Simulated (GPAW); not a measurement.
# Rh (Fm-3m) in GPAW: a series of runs, part 2 of 2

GPAW 26.7.0. Earlier steps stand in the parts before.

**3. Equation of state, vdW-DF2**

Contents of run.py:

```python
import spglib
from ase import Atoms
from ase.eos import EquationOfState
from ase.io import Trajectory, read
from ase.units import GPa
from gpaw import GPAW, PW

atoms = read('Rh.cif')
cell, positions, numbers = spglib.find_primitive(
    (atoms.cell[:], atoms.get_scaled_positions(), atoms.numbers), symprec=1e-4)
atoms = Atoms(numbers, cell=cell, scaled_positions=positions, pbc=True)

traj = Trajectory('eos.traj', 'w')
volumes, energies = [], []
for x in [0.94, 0.96, 0.98, 1.0, 1.02, 1.04, 1.06]:
    a = atoms.copy()
    a.set_cell(atoms.cell * x**(1 / 3), scale_atoms=True)
    calc = GPAW(mode=PW(600),
                xc={'name': 'vdW-DF2', 'backend': 'libvdwxc'},
                kpts={'size': (12, 12, 12), 'gamma': True},
                occupations={'name': 'fermi-dirac', 'width': 0.05},
                nbands=16,
                convergence={'density': 1e-05, 'energy': 1e-05},
                maxiter=150,
                txt=f'eos-{x:.2f}.txt')
    a.calc = calc
    energies.append(a.get_potential_energy(force_consistent=True))
    volumes.append(a.get_volume())
    calc.write(f'eos-{x:.2f}.gpw')
    traj.write(a)
    print(f'{x:.2f} {volumes[-1]:10.4f} A^3 {energies[-1]:14.6f} eV', flush=True)

v0, e0, B = EquationOfState(volumes, energies, eos='birchmurnaghan').fit()
print(f'V0 = {v0:.4f} A^3, E0 = {e0:.6f} eV, B0 = {B / GPa:.2f} GPa')
```

Contents of Rh.cif:

```cif
data_Rh
_cell_length_a 3.79570000
_cell_length_b 3.79570000
_cell_length_c 3.79570000
_cell_angle_alpha 90.00000000
_cell_angle_beta 90.00000000
_cell_angle_gamma 90.00000000
_space_group_name_H-M_alt 'Fm-3m'
_space_group_name_Hall '-F 4 2 3'
_space_group_IT_number 225
loop_
_space_group_symop_operation_xyz
'x,y,z'
'-x,-y,-z'
'-y,x,z'
'y,-x,-z'
'-x,-y,z'
'x,y,-z'
'y,-x,z'
'-y,x,-z'
'x,-y,-z'
'-x,y,z'
'-y,-x,-z'
'y,x,z'
'-x,y,-z'
'x,-y,z'
'y,x,-z'
'-y,-x,z'
'z,x,y'
'-z,-x,-y'
'z,-y,x'
'-z,y,-x'
'z,-x,-y'
'-z,x,y'
'z,y,-x'
'-z,-y,x'
'-z,x,-y'
'z,-x,y'
'-z,-y,-x'
'z,y,x'
'-z,-x,y'
'z,x,-y'
'-z,y,x'
'z,-y,-x'
'y,z,x'
'-y,-z,-x'
'x,z,-y'
'-x,-z,y'
'-y,z,-x'
'y,-z,x'
'-x,z,y'
'x,-z,-y'
'-y,-z,x'
'y,z,-x'
'-x,-z,-y'
'x,z,y'
'y,-z,-x'
'-y,z,x'
'x,-z,y'
'-x,z,-y'
'x,y+1/2,z+1/2'
'-x,-y+1/2,-z+1/2'
'-y,x+1/2,z+1/2'
[... 62 lines left out ...]
'-z+1/2,-x,-y+1/2'
'z+1/2,-y,x+1/2'
'-z+1/2,y,-x+1/2'
'z+1/2,-x,-y+1/2'
'-z+1/2,x,y+1/2'
'z+1/2,y,-x+1/2'
'-z+1/2,-y,x+1/2'
'-z+1/2,x,-y+1/2'
'z+1/2,-x,y+1/2'
'-z+1/2,-y,-x+1/2'
'z+1/2,y,x+1/2'
'-z+1/2,-x,y+1/2'
'z+1/2,x,-y+1/2'
'-z+1/2,y,x+1/2'
'z+1/2,-y,-x+1/2'
'y+1/2,z,x+1/2'
'-y+1/2,-z,-x+1/2'
'x+1/2,z,-y+1/2'
'-x+1/2,-z,y+1/2'
'-y+1/2,z,-x+1/2'
'y+1/2,-z,x+1/2'
'-x+1/2,z,y+1/2'
'x+1/2,-z,-y+1/2'
'-y+1/2,-z,x+1/2'
'y+1/2,z,-x+1/2'
'-x+1/2,-z,-y+1/2'
'x+1/2,z,y+1/2'
'y+1/2,-z,-x+1/2'
'-y+1/2,z,x+1/2'
'x+1/2,-z,y+1/2'
'-x+1/2,z,-y+1/2'
'x+1/2,y+1/2,z'
'-x+1/2,-y+1/2,-z'
'-y+1/2,x+1/2,z'
'y+1/2,-x+1/2,-z'
'-x+1/2,-y+1/2,z'
'x+1/2,y+1/2,-z'
'y+1/2,-x+1/2,z'
'-y+1/2,x+1/2,-z'
'x+1/2,-y+1/2,-z'
'-x+1/2,y+1/2,z'
'-y+1/2,-x+1/2,-z'
'y+1/2,x+1/2,z'
'-x+1/2,y+1/2,-z'
'x+1/2,-y+1/2,z'
'y+1/2,x+1/2,-z'
'-y+1/2,-x+1/2,z'
'z+1/2,x+1/2,y'
'-z+1/2,-x+1/2,-y'
'z+1/2,-y+1/2,x'
'-z+1/2,y+1/2,-x'
'z+1/2,-x+1/2,-y'
'-z+1/2,x+1/2,y'
'z+1/2,y+1/2,-x'
'-z+1/2,-y+1/2,x'
'-z+1/2,x+1/2,-y'
'z+1/2,-x+1/2,y'
'-z+1/2,-y+1/2,-x'
'z+1/2,y+1/2,x'
'-z+1/2,-x+1/2,y'
'z+1/2,x+1/2,-y'
'-z+1/2,y+1/2,x'
'z+1/2,-y+1/2,-x'
'y+1/2,z+1/2,x'
'-y+1/2,-z+1/2,-x'
'x+1/2,z+1/2,-y'
'-x+1/2,-z+1/2,y'
'-y+1/2,z+1/2,-x'
'y+1/2,-z+1/2,x'
'-x+1/2,z+1/2,y'
'x+1/2,-z+1/2,-y'
'-y+1/2,-z+1/2,x'
'y+1/2,z+1/2,-x'
'-x+1/2,-z+1/2,-y'
'x+1/2,z+1/2,y'
'y+1/2,-z+1/2,-x'
'-y+1/2,z+1/2,x'
'x+1/2,-z+1/2,y'
'-x+1/2,z+1/2,-y'
loop_
_atom_site_label
_atom_site_type_symbol
_atom_site_symmetry_multiplicity
_atom_site_Wyckoff_symbol
_atom_site_fract_x
_atom_site_fract_y
_atom_site_fract_z
_atom_site_occupancy
Rh1 Rh 4 a 0.0000000000 0.0000000000 0.0000000000 1
```

Potentials or basis: GPAW PAW data sets (gpaw-data 1.2.1), pw.

On the command line:

```sh
$ OMP_NUM_THREADS=1 python run.py
```

The program printed:

```text
__  _  _
 | _ |_)|_||  |
 |__||  | ||/\| - 26.7.0

Input parameters:
  mode=PW(ecut=600.0),
  convergence={'density': 1e-05, 'energy': 1e-05},
  kpts=MonkhorstPack(size=(12, 12, 12), gamma=True),
  maxiter=150,
  nbands=16,
  occupations=Occupations(name='fermi-dirac', width=0.05),
  xc=XC(name='vdW-DF2', backend='libvdwxc')

Diagonalizing LCAO Hamiltonian
Converting LCAO to pw mode

       Rh

Atoms  # Å, Bohr magnetons
|   | symbol |        x |        y |        z |    initial magnetic moments |
|---|--------|----------|----------|----------|-----------------------------|
| 0 |     Rh | 0.000000 | 0.000000 | 0.000000 | ( 0.0000,  0.0000,  0.0000) |

Unit cell  # Å
| periodic |        x |        y |        z |  lengths |    angles |
|----------|----------|----------|----------|----------|-----------|
|      yes | 0.000000 | 1.859107 | 1.859107 | 2.629175 | 60.000000 |
|      yes | 1.859107 | 0.000000 | 1.859107 | 2.629175 | 60.000000 |
|      yes | 1.859107 | 1.859107 | 0.000000 | 2.629175 | 60.000000 |

Number of symmetries: 48
Symmetry operations  # r_c * U_cc + t_c -> r_c
|    | kind |            matrix            |
|----|------|------------------------------|
|  0 |  σ   |  1, 0, 0,  1, 0,-1,  1,-1, 0 |
|  1 |  C2  |  1, 0, 0,  1,-1, 0,  1, 0,-1 |
|  2 |  E   |  1, 0, 0,  0, 1, 0,  0, 0, 1 |
|  3 |  σ   |  1, 0, 0,  0, 0, 1,  0, 1, 0 |
|  4 |  C4  |  1, 0,-1,  1, 0, 0,  1,-1, 0 |
|  5 |  S6  |  1, 0,-1,  1,-1, 0,  1, 0, 0 |
|  6 |  σ   |  1, 0,-1,  0, 1,-1,  0, 0,-1 |
|  7 |  C3  |  1, 0,-1,  0, 0,-1,  0, 1,-1 |
|  8 |  S6  |  1,-1, 0,  1, 0, 0,  1, 0,-1 |
|  9 |  C4  |  1,-1, 0,  1, 0,-1,  1, 0, 0 |
| 10 |  C3  |  1,-1, 0,  0,-1, 1,  0,-1, 0 |
| 11 |  σ   |  1,-1, 0,  0,-1, 0,  0,-1, 1 |
| 12 |  σ   |  0, 1, 0,  1, 0, 0,  0, 0, 1 |
| 13 |  C4  |  0, 1, 0,  0, 1,-1, -1, 1, 0 |
| 14 |  C3  |  0, 1, 0,  0, 0, 1,  1, 0, 0 |
| 15 |  S6  |  0, 1, 0, -1, 1, 0,  0, 1,-1 |
| 16 |  C2  |  0, 1,-1,  1, 0,-1,  0, 0,-1 |
| 17 |  σ   |  0, 1,-1,  0, 1, 0, -1, 1, 0 |
| 18 |  S4  |  0, 1,-1,  0, 0,-1,  1, 0,-1 |
| 19 |  C4  |  0, 1,-1, -1, 1, 0,  0, 1, 0 |
| 20 |  C3  |  0, 0, 1,  1, 0, 0,  0, 1, 0 |
| 21 |  σ   |  0, 0, 1,  0, 1, 0,  1, 0, 0 |
| 22 |  S6  |  0, 0, 1,  0,-1, 1, -1, 0, 1 |
| 23 |  C4  |  0, 0, 1, -1, 0, 1,  0,-1, 1 |
| 24 |  S4  |  0, 0,-1,  1, 0,-1,  0, 1,-1 |
| 25 |  C3  |  0, 0,-1,  0, 1,-1,  1, 0,-1 |
| 26 |  C2  |  0, 0,-1,  0,-1, 0, -1, 0, 0 |
| 27 |  S6  |  0, 0,-1, -1, 0, 0,  0,-1, 0 |
| 28 |  S4  |  0,-1, 1,  1,-1, 0,  0,-1, 0 |
| 29 |  C4  |  0,-1, 1,  0, 0, 1, -1, 0, 1 |
| 30 |  C2  |  0,-1, 1,  0,-1, 0,  1,-1, 0 |
| 31 |  σ   |  0,-1, 1, -1, 0, 1,  0, 0, 1 |
| 32 |  C3  |  0,-1, 0,  1,-1, 0,  0,-1, 1 |
| 33 |  S6  |  0,-1, 0,  0, 0,-1, -1, 0, 0 |
| 34 |  S4  |  0,-1, 0,  0,-1, 1,  1,-1, 0 |
[... 59 lines left out ...]

species:
  Rh:
    name:    Rhodium
    Z:       45.0
    valence: 15
    core:    30
    charge:  0.0  # [|e|]
    compensation charges:
      type: gauss
      rc: 0.38  # [Å]
      lmax: 2
    cutoffs:
      filter: 2.48  # [Å]
      core: 2.35  # [Å]
    projectors
    | kind |    occ | energy [eV] | rcut [Å] |
    |------|--------|-------------|----------|
    |   5s |  1.000 |      -4.297 |    1.270 |
    |   4p |  6.000 |     -50.429 |    1.381 |
    |   5p |  0.000 |      -0.852 |    1.381 |
    |   4d |  8.000 |      -5.942 |    1.244 |
    |    s |        |      22.915 |    1.270 |
    |    d |        |      21.270 |    1.244 |

    Using partial waves for Rh as LCAO basis

Reference energy: -130134.647000  # eV

eigensolver:
  PPCG
  Converge bands: occupied
  niter=2

density mixing:
  MSR1-Mixer
  Pratt-step length: 0.05
  Maximum mixing coefficient: 0.75
  Old densities: 10
  SVD Regularization: 0.005
  Good broyden scale: 1.0
  Trust region scale: 1.0
  Backstep threshold: 4.0
  History deletion threshold: 6.0
  Fourier metric: weight=20.0, sigma=0.015

occupation numbers:
  Fermi-Dirac:
    width: 0.0500  # eV

poisson solver:
  ecut: 4800.0  # eV

xc functional:
  name: vdW-DF2 with libvdwxc
  Mode: serial
  Semilocal: GGA_X_RPW86+LDA_C_PW with 2 nearest neighbor stencil
  Local blocksize: 30 x 30 x 30
  PAW datasets: PBE

convergence criteria:
- Maximum integral of absolute [dens]ity change: 1e-05 electrons / valence electron
- Maximum [total energy] change in last 3 cyles: 1e-05 eV / valence electron
- Maximum integral of absolute [eigenst]ate change: 4e-08 eV^2 / valence electron
maximum number of iterations: 150

SCF iterations
|iter     | |      energy | eigst |  dens |
|---------|-|-------------|-------|-------|
|iter:   1| | -101.207310 | +0.01 |       |
|iter:   2| | -101.099177 | -2.84 | -1.20 |
|iter:   3| | -100.647073 | -2.19 | -1.26 |
|iter:   4| | -100.631299 | -3.88 | -2.40 |
|iter:   5| | -100.624740 | -3.64 | -2.60 |
|iter:   6| | -100.624666 | -6.02 | -3.79 |
|iter:   7| | -100.624651c| -6.39 | -4.15 |
|iter:   8| | -100.624651c| -7.70c| -4.90 |
|iter:   9| | -100.624651c| -7.63c| -5.25c|

Converged in 9 steps
Energy contributions relative to reference atoms: (reference = -130134.647000)

Energy contributions:
  Kinetic:          21.782051
  Coulomb:         -20.901213
  Zero:             -0.431195
  External:          0.000000
  Xc:             -101.069781
  Entropy:          -0.009024
  Spinorbit:         0.000000
  ----------------------------
  Free energy:    -100.629163
  Extrapolated:   -100.624651

dipole moment: (-11.119680, -11.119680, -11.119680)  # |e|*Ang

Fermi level: 13.348
Eigenvalues  # (at kpt = [-0.000, -0.000, -0.000])
| band index |      eig [eV] | occ [0-2] |
|------------|---------------|-----------|
|          0 |       -33.270 |     2.000 |
|          1 |       -33.270 |     2.000 |
|          2 |       -33.270 |     2.000 |
|          3 |         5.291 |     2.000 |
|          4 |         9.961 |     2.000 |
|          5 |         9.961 |     2.000 |
[... 8 lines left out ...]
|         14 |        47.286 |     0.000 |
|         15 |        47.286 |     0.000 |

No gap
No difference between direct/indirect transitions
# Writing to eos-0.94.gpw (mode='')
```

What came out:

| Item | Value |
| --- | --- |
| Equilibrium volume | 15.85 Å³/atom (rough: see the caveat) |
| Bulk modulus | 175 GPa (rough) |

Energy against volume, from the lowest point:
| volume (Å³/atom) | energy (meV/atom) |
| --- | --- |
| 12.851 | 396.42 |
| 13.125 | 298.21 |
| 13.398 | 214.24 |
| 13.671 | 144.04 |
| 13.945 | 85.75 |
| 14.218 | 38.09 |
| 14.492 | 0.00 |

Caveat: the minimum lies near or beyond the end of the volumes run; the PAW data sets were made with another functional, which shifts forces and pressure a little.

**4. Equation of state, SCAN**

Edit run.py of step 3 so:

```diff
@@ -18,3 +18,3 @@
     calc = GPAW(mode=PW(600),
-                xc={'name': 'vdW-DF2', 'backend': 'libvdwxc'},
+                xc='MGGA_X_SCAN+MGGA_C_SCAN',
                 kpts={'size': (12, 12, 12), 'gamma': True},
@@ -28,5 +28,6 @@
     volumes.append(a.get_volume())
+    p = -a.get_stress()[:3].mean() / GPa
     calc.write(f'eos-{x:.2f}.gpw')
     traj.write(a)
-    print(f'{x:.2f} {volumes[-1]:10.4f} A^3 {energies[-1]:14.6f} eV', flush=True)
+    print(f'{x:.2f} {volumes[-1]:10.4f} A^3 {energies[-1]:14.6f} eV {p:9.3f} GPa', flush=True)
```

Rh.cif is that of step 3.

Potentials or basis: GPAW PAW data sets (gpaw-data 1.2.1), pw.

On the command line:

```sh
$ OMP_NUM_THREADS=1 python run.py
```

The program printed:

```text
__  _  _
 | _ |_)|_||  |
 |__||  | ||/\| - 26.7.0

Input parameters:
  mode=PW(ecut=600.0),
  convergence={'density': 1e-05, 'energy': 1e-05},
  kpts=MonkhorstPack(size=(12, 12, 12), gamma=True),
  maxiter=150,
  nbands=16,
  occupations=Occupations(name='fermi-dirac', width=0.05),
  xc=XC(name='MGGA_X_SCAN+MGGA_C_SCAN')

Diagonalizing LCAO Hamiltonian
Converting LCAO to pw mode

       Rh

Atoms  # Å, Bohr magnetons
|   | symbol |        x |        y |        z |    initial magnetic moments |
|---|--------|----------|----------|----------|-----------------------------|
| 0 |     Rh | 0.000000 | 0.000000 | 0.000000 | ( 0.0000,  0.0000,  0.0000) |

Unit cell  # Å
| periodic |        x |        y |        z |  lengths |    angles |
|----------|----------|----------|----------|----------|-----------|
|      yes | 0.000000 | 1.872200 | 1.872200 | 2.647691 | 60.000000 |
|      yes | 1.872200 | 0.000000 | 1.872200 | 2.647691 | 60.000000 |
|      yes | 1.872200 | 1.872200 | 0.000000 | 2.647691 | 60.000000 |

Number of symmetries: 48
Symmetry operations  # r_c * U_cc + t_c -> r_c
|    | kind |            matrix            |
|----|------|------------------------------|
|  0 |  σ   |  1, 0, 0,  1, 0,-1,  1,-1, 0 |
|  1 |  C2  |  1, 0, 0,  1,-1, 0,  1, 0,-1 |
|  2 |  E   |  1, 0, 0,  0, 1, 0,  0, 0, 1 |
|  3 |  σ   |  1, 0, 0,  0, 0, 1,  0, 1, 0 |
|  4 |  C4  |  1, 0,-1,  1, 0, 0,  1,-1, 0 |
|  5 |  S6  |  1, 0,-1,  1,-1, 0,  1, 0, 0 |
|  6 |  σ   |  1, 0,-1,  0, 1,-1,  0, 0,-1 |
|  7 |  C3  |  1, 0,-1,  0, 0,-1,  0, 1,-1 |
|  8 |  S6  |  1,-1, 0,  1, 0, 0,  1, 0,-1 |
|  9 |  C4  |  1,-1, 0,  1, 0,-1,  1, 0, 0 |
| 10 |  C3  |  1,-1, 0,  0,-1, 1,  0,-1, 0 |
| 11 |  σ   |  1,-1, 0,  0,-1, 0,  0,-1, 1 |
| 12 |  σ   |  0, 1, 0,  1, 0, 0,  0, 0, 1 |
| 13 |  C4  |  0, 1, 0,  0, 1,-1, -1, 1, 0 |
| 14 |  C3  |  0, 1, 0,  0, 0, 1,  1, 0, 0 |
| 15 |  S6  |  0, 1, 0, -1, 1, 0,  0, 1,-1 |
| 16 |  C2  |  0, 1,-1,  1, 0,-1,  0, 0,-1 |
| 17 |  σ   |  0, 1,-1,  0, 1, 0, -1, 1, 0 |
| 18 |  S4  |  0, 1,-1,  0, 0,-1,  1, 0,-1 |
| 19 |  C4  |  0, 1,-1, -1, 1, 0,  0, 1, 0 |
| 20 |  C3  |  0, 0, 1,  1, 0, 0,  0, 1, 0 |
| 21 |  σ   |  0, 0, 1,  0, 1, 0,  1, 0, 0 |
| 22 |  S6  |  0, 0, 1,  0,-1, 1, -1, 0, 1 |
| 23 |  C4  |  0, 0, 1, -1, 0, 1,  0,-1, 1 |
| 24 |  S4  |  0, 0,-1,  1, 0,-1,  0, 1,-1 |
| 25 |  C3  |  0, 0,-1,  0, 1,-1,  1, 0,-1 |
| 26 |  C2  |  0, 0,-1,  0,-1, 0, -1, 0, 0 |
| 27 |  S6  |  0, 0,-1, -1, 0, 0,  0,-1, 0 |
| 28 |  S4  |  0,-1, 1,  1,-1, 0,  0,-1, 0 |
| 29 |  C4  |  0,-1, 1,  0, 0, 1, -1, 0, 1 |
| 30 |  C2  |  0,-1, 1,  0,-1, 0,  1,-1, 0 |
| 31 |  σ   |  0,-1, 1, -1, 0, 1,  0, 0, 1 |
[... 70 lines left out ...]
    compensation charges:
      type: gauss
      rc: 0.38  # [Å]
      lmax: 2
    cutoffs:
      filter: 2.48  # [Å]
      core: 2.35  # [Å]
    projectors
    | kind |    occ | energy [eV] | rcut [Å] |
    |------|--------|-------------|----------|
    |   5s |  1.000 |      -4.297 |    1.270 |
    |   4p |  6.000 |     -50.429 |    1.381 |
    |   5p |  0.000 |      -0.852 |    1.381 |
    |   4d |  8.000 |      -5.942 |    1.244 |
    |    s |        |      22.915 |    1.270 |
    |    d |        |      21.270 |    1.244 |

    Using partial waves for Rh as LCAO basis

Reference energy: -130134.647000  # eV

eigensolver:
  PPCG
  Converge bands: occupied
  niter=2

density mixing:
  MSR1-Mixer
  Pratt-step length: 0.05
  Maximum mixing coefficient: 0.75
  Old densities: 10
  SVD Regularization: 0.005
  Good broyden scale: 1.0
  Trust region scale: 1.0
  Backstep threshold: 4.0
  History deletion threshold: 6.0
  Fourier metric: weight=20.0, sigma=0.015

occupation numbers:
  Fermi-Dirac:
    width: 0.0500  # eV

poisson solver:
  ecut: 4800.0  # eV

xc functional:
  name: MGGA_X_SCAN+MGGA_C_SCAN with 2 nearest neighbor stencil

convergence criteria:
- Maximum integral of absolute [dens]ity change: 1e-05 electrons / valence electron
- Maximum [total energy] change in last 3 cyles: 1e-05 eV / valence electron
- Maximum integral of absolute [eigenst]ate change: 4e-08 eV^2 / valence electron
maximum number of iterations: 150

SCF iterations
|iter     | |      energy | eigst |  dens |
|---------|-|-------------|-------|-------|
|iter:   1| |  -33.022998 | +0.12 |       |
|iter:   2| |  -30.072292 | -1.73 | -1.08 |
|iter:   3| |  -29.756856 | -2.65 | -1.19 |
|iter:   4| |  -29.665590 | -2.62 | -1.48 |
|iter:   5| |  -29.672043 | -3.32 | -2.13 |
|iter:   6| |  -29.675225 | -3.18 | -2.42 |
|iter:   7| |  -29.674942 | -5.29 | -2.87 |
|iter:   8| |  -29.674937 | -6.97 | -3.96 |
|iter:   9| |  -29.674937c| -7.22 | -4.20 |
|iter:  10| |  -29.674937c| -8.40c| -4.49 |
|iter:  11| |  -29.674937c| -8.46c| -5.41c|

Converged in 11 steps
Energy contributions relative to reference atoms: (reference = -130134.647000)

Energy contributions:
  Kinetic:          -0.389876
  Coulomb:          -1.216119
  Zero:             -0.163735
  External:          0.000000
  Xc:              -27.901551
  Entropy:          -0.007310
  Spinorbit:         0.000000
  ----------------------------
  Free energy:     -29.678592
  Extrapolated:    -29.674937

dipole moment: (-11.325343, -11.325343, -11.325343)  # |e|*Ang

Fermi level: 12.475
Eigenvalues  # (at kpt = [-0.000, -0.000, -0.000])
| band index |      eig [eV] | occ [0-2] |
|------------|---------------|-----------|
|          0 |       -35.554 |     2.000 |
|          1 |       -35.554 |     2.000 |
|          2 |       -35.554 |     2.000 |
|          3 |         3.764 |     2.000 |
|          4 |         9.028 |     2.000 |
|          5 |         9.028 |     2.000 |
[... 8 lines left out ...]
|         14 |        41.433 |     0.000 |
|         15 |        46.888 |     0.000 |

No gap
No difference between direct/indirect transitions

Stress tensor  # eV/Ang^3
|         x |         y |         z |
|-----------|-----------|-----------|
| -0.091446 |  0.000000 |  0.000000 |
|  0.000000 | -0.091446 | -0.000000 |
|  0.000000 | -0.000000 | -0.091446 |

# Writing to eos-0.96.gpw (mode='')
```

Results:

```
Equilibrium volume : 13.74 Å³/atom (rough: see the caveat)
Bulk modulus       : 286 GPa (rough)
```

Energy against volume, from the lowest point:
| volume (Å³/atom) | energy (meV/atom) |
| --- | --- |
| 12.851 | 58.63 |
| 13.125 | 26.90 |
| 13.398 | 7.69 |
| 13.671 | 0.00 |
| 13.945 | 2.32 |
| 14.218 | 13.47 |
| 14.492 | 32.43 |

Caveat: the PAW data sets were made with another functional, which shifts forces and pressure a little.

**5. Comparison with measurements**

Step 2. Measured bulk modulus of Rh: 264 GPa (quoted in “Thermal equation of state of rhodium characterized by XRD in a resistively heated diamond anvil cell”, 2024, pmc:11535440). This calculation gives 320 GPa (+21.3 %). The fit is for a static lattice scaled at fixed shape and fixed fractional positions.
